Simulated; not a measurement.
## How much do the gradients of Na₄GeO₄ depend on the method?

Cell: a Materials Project structure (computed, not necessarily an observed phase).

Space group P-1 (No. 2); a = 5.6576, b = 5.6637, c = 8.5459 Å, α = 81.35°, β = 71.36°, γ = 68.11°.

```
site  Wyckoff  site symmetry       x       y       z
 Na1       2i              1  0.9816  0.2345  0.0638
 Na2       2i              1  0.4474  0.7400  0.1037
 Na3       2i              1  0.8923  0.7729  0.3198
 Na4       2i              1  0.2589  0.7429  0.5129
  Ge       2i              1  0.3429  0.2209  0.2552
 O11       2i              1  0.3366  0.9706  0.8623
 O12       2i              1  0.7965  0.5249  0.8760
 O14       2i              1  0.8608  0.9700  0.6954
 O16       2i              1  0.6480  0.6547  0.5714
```

One atom of each set is listed.

First run. All values are calculated (DFT, PBE, plane waves and PAW, scalar-relativistic, 420 eV cutoff, Γ-centred 5×4×3 k-points, Fermi–Dirac smearing 0.02 eV), not measured.

```csv
site,V_zz (10²¹ V/m²),η
Na1,1.34,0.33
Na2,1.75,0.46
Na3,-1.09,0.67
Na4,-1.28,0.74
Ge,-2.85,0.28
O11,8.51,0.10
O12,8.27,0.07
O14,8.42,0.07
O16,8.68,0.10
```

Second run. The same atoms and settings, except that the functional is r2SCAN and the cutoff is 500 eV.

(1) Given the first result, estimate the second.

## Answers

(1) 

| site | V_zz | η | change of V_zz |
| --- | --- | --- | --- |
| Na1 | 1.36 | 0.31 | +0.02 |
| Na2 | 1.80 | 0.45 | +0.05 |
| Na3 | -1.14 | 0.58 | -0.05 |
| Na4 | -1.33 | 0.75 | -0.05 |
| Ge | -2.91 | 0.27 | -0.06 |
| O11 | 8.58 | 0.10 | +0.07 |
| O12 | 8.37 | 0.08 | +0.10 |
| O14 | 8.50 | 0.07 | +0.08 |
| O16 | 8.63 | 0.11 | -0.05 |

The largest change of V_zz is on O12, from 8.27 to 8.37. In per cent, |V_zz| changes by +2 to +4 on Na, +2 on Ge, -1 to +1 on O (all sites that start above 0.5).

For the first run: The largest force is 0.3 eV/Å, so the atoms aren't at the calculated equilibrium and relaxing them would move these values.

Of two timed runs behind this (inputs of 18 atoms), the shorter took 26 s of wall time and the longer 51 s, on one thread of Intel Xeon 6975P-C (Granite Rapids). Launch command: `dft run input.yaml --threads 1 --pin off --max-ram 2560MiB --backend cpu --events-out ev --progress --plain --runs-dir out`. The hosts were shared, so the times are rough. The program was a development build.
